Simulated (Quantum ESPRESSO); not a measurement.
NaTiO2:

```
CELL_PARAMETERS angstrom
1.50659 0.86983 5.39905
-1.50659 0.86983 5.39905
0.00000 -1.73966 5.39905
ATOMIC_POSITIONS crystal
Ti 0.50000 0.50000 0.50000
Na 0.00000 0.00000 0.00000
O 0.23620 0.23620 0.23620
O 0.76380 0.76380 0.76380
```

The cell comes from a database or a generator and needn't be the stable form of this composition.

Base run:

```yaml
Program: Quantum ESPRESSO 7.5
Functional: PBEsol
Potentials_or_basis: GBRV 1.5 PBEsol
Cutoff: 612 eV
Density_cutoff: 4898 eV
k_mesh: 8 × 8 × 8
Occupations: fermi-dirac, width 0.05 eV
Spin: no spin polarisation
Hubbard_terms: Ti d U = 1 eV
```

Its results: band gap on the k mesh none (metal or under the smearing width); pressure -2.7 GPa; largest force 0.020 eV/Å.

Task: After a change of settings the same cell gave: band gap on the k mesh none (metal or under the smearing width); pressure 1.4 GPa; largest force 0.136 eV/Å. Which change was it?
A. hubbard terms from Ti d U = 1 eV to Ti d U = 2 eV
B. hubbard terms from Ti d U = 1 eV to Ti d U = 6 eV
C. hubbard terms from Ti d U = 1 eV to none

Result: B.

Caveats: an odd number of electrons without spin polarisation forces a metal; a magnetic or distorted state may lie lower; U without spin polarisation on a metal has little footing.

Runs at the PBE level aren't shown here.

Run times: 8 timed runs behind this (inputs of 4 atoms) needed 2.2 to 2.9 min of wall time each (median 2.8 min), on 2 MPI ranks of Arm Neoverse V2. The hosts were shared, so the times are rough.
